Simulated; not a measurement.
The cell is COD entry 1523128, as deposited and not checked against the literature; nothing was relaxed.

An input for Li3Pb: DFT, PBE, all-electron LAPW, scalar-relativistic.

```yaml
crystal:
  lattice:
    - [0.0, 3.3435, 3.3435]
    - [3.3435, 0.0, 3.3435]
    - [3.3435, 3.3435, 0.0]
  atoms:
    - { symbol: Li, position: [0.5, 0.5, 0.5] }
    - { symbol: Li, position: [0.25, 0.25, 0.25] }
    - { symbol: Li, position: [0.75, 0.75, 0.75] }
    - { symbol: Pb, position: [0.0, 0.0, 0.0] }
kpoints:
  mp_grid: { grid: [11, 11, 11] }
  band_path:
    path:
      - [0.0, 0.0, 0.0]
      - [0.5, 0.0, 0.5]
      - [0.625, 0.25, 0.625]
      - [0.375, 0.375, 0.75]
      - [0.0, 0.0, 0.0]
      - [0.5, 0.5, 0.5]
      - [0.5, 0.25, 0.75]
      - [0.5, 0.0, 0.5]
    npoints: 8
scf:
  occupations: { method: fermi_dirac, width: 0.05 }
hamiltonian:
  xc: pbe
  pseudopotentials: { kind: all_electron, lapw: { basis_error: 0.001 } }
output:
  forces: true
  stress: true
  eigenvalues: true
  fatbands: true
  populations: true
  dos: { projected: true, de: 0.2, e_range: [-14, 8] }
```

Set-up and iterations as logged by the program (the results part is left out, to be predicted):

```
Li: projections on atomic orbitals take those of the free atom 1s2 2s1, of charge +0.00 (hamiltonian.pseudopotentials.projection_atoms)
Pb: projections on atomic orbitals take those of the free atom 1s2 2s2 2p6 3s2 3p6 3d10 4s2 4p6 4d10 4f14 5s2 5p6 5d10 6s2 6p2, of charge +0.00 (hamiltonian.pseudopotentials.projection_atoms)
LAPW: plane waves up to 6.346 Å⁻¹, error target 1.0e-3 eV per atom; small_component_spin mean_spin; Li in spheres of 1.142 Å, 3 of its electrons in bands, Dirac shells []; Pb in spheres of 1.753 Å, 36 of its electrons in bands, Dirac shells []
Engine: dft
Pseudopotentials: kind: all_electron
Pseudopotential: Li, LAPW, valence charge 3, Koelling and Harmon's equation, gaussian nucleus
Pseudopotential: Pb, LAPW, valence charge 36, Koelling and Harmon's equation, gaussian nucleus
Functional definition: PBE
  parameter kappa = 0.804
  parameter beta = 0.06672455060314922
  exchange = pbe_x(kappa = kappa, mu = beta*pi^2/3)
  correlation = pbe_c(beta = beta)
Crystal: 4 atoms, lattice volume = 74.754 Å³
Basis set: ecut = 153.45328489458458 eV, 331 PW (Γ), exchange–correlation at level 2
Bands: 27, of which v1, the nominal top of the filled ones, is band 23 counted from 1 (22 counted from 0)
Symmetry: 48 space group operations
Space group: Fm-3m (ITA 225), of the structure as read, at distance tolerance 4.2e-5 Å
k-points: 56 of 1331
Non-local potential: Li, projectors of the file, none
Non-local potential: Pb, projectors of the file, none
Initial density: superposition of atomic densities (chi_scale 0.1, normalization cell, long waves kept (reshape's long-wave potential 0.00 eV rms))
Initial wavefunctions: plane waves of lowest kinetic energy (no species holds an atomic orbital)
Functional: x = pbe(κ = 0.804, μ = 0.2195149727645171), c = pbe(β = 0.06672455060314922)
iter 1 solved again at ethr=5.11e-5 eV; its pass at ethr=1.00e-1 eV (dr2=2.30e-2 eV) is discarded
SCF iter   1: F=—  HF=-568682.054294 eV  |F-HF|=—  |Δ(HF+E_count)|=         —  Δρ=4.57e-3  dr2=2.30e-2  ethr=5.11e-5  ⟨swp⟩=3.1  Hψ=10273  notcnv=0
SCF iter   2: F=—  HF=-568681.984464 eV  |F-HF|=—  |Δ(HF+E_count)|=   6.98e-2  Δρ=4.48e-3  dr2=3.98e-2  ethr=5.11e-5  ⟨swp⟩=3.0  Hψ=4799  notcnv=0
SCF iter   3: F=—  HF=-568681.978235 eV  |F-HF|=—  |Δ(HF+E_count)|=   6.23e-3  Δρ=3.55e-3  dr2=2.64e-2  ethr=5.11e-5  ⟨swp⟩=2.0  Hψ=4401  notcnv=0
SCF iter   4: F=—  HF=-568681.974856 eV  |F-HF|=—  |Δ(HF+E_count)|=   3.38e-3  Δρ=1.66e-3  dr2=6.62e-3  ethr=5.11e-5  ⟨swp⟩=2.0  Hψ=4028  notcnv=0
SCF iter   5: F=—  HF=-568681.973197 eV  |F-HF|=—  |Δ(HF+E_count)|=         —  Δρ=5.58e-4  dr2=6.64e-4  ethr=1.47e-5  ⟨swp⟩=2.0  Hψ=4423  notcnv=0
the basis was enlarged: its passes take 116.8 KiB over the memory plan, 1 of 1 planned eigensolver slots
iter 6 solved again at ethr=6.71e-8 eV; its pass at ethr=1.48e-6 eV (dr2=3.02e-5 eV) is discarded
SCF iter   6: F=—  HF=-568681.972995 eV  |F-HF|=—  |Δ(HF+E_count)|=   2.02e-4  Δρ=1.66e-4  dr2=3.00e-5  ethr=6.71e-8  ⟨swp⟩=2.0  Hψ=7514  notcnv=0
SCF iter   7: F=—  HF=-568681.972991 eV  |F-HF|=—  |Δ(HF+E_count)|=   3.43e-6  Δρ=8.05e-5  dr2=7.27e-6  ethr=6.68e-8  ⟨swp⟩=2.0  Hψ=4399  notcnv=0
SCF iter   8: F=—  HF=-568681.972992 eV  |F-HF|=—  |Δ(HF+E_count)|=   4.91e-7  Δρ=1.16e-5  dr2=1.49e-7  ethr=1.61e-8  ⟨swp⟩=2.3  Hψ=4418  notcnv=0
SCF iter   9: F=-568681.972992 eV  HF=-568681.972992 eV  |F-HF|=5.82e-10  |Δ(HF+E_count)|=   1.80e-8  Δρ=2.93e-6  dr2=9.27e-9  ethr=3.30e-10  ⟨swp⟩=2.8  Hψ=4474  notcnv=0
```

What pressure will this run report?

0.16 GPa (positive in compression).

Is there a band gap?

none: with an odd electron count and no spin polarisation the bands can't all be full, a metal in this set-up (spin order or a larger cell could open a gap).

Cost: the run behind this (4 atoms in its input) took 18 s of wall time on one thread (processor not recorded). The program was a development build.
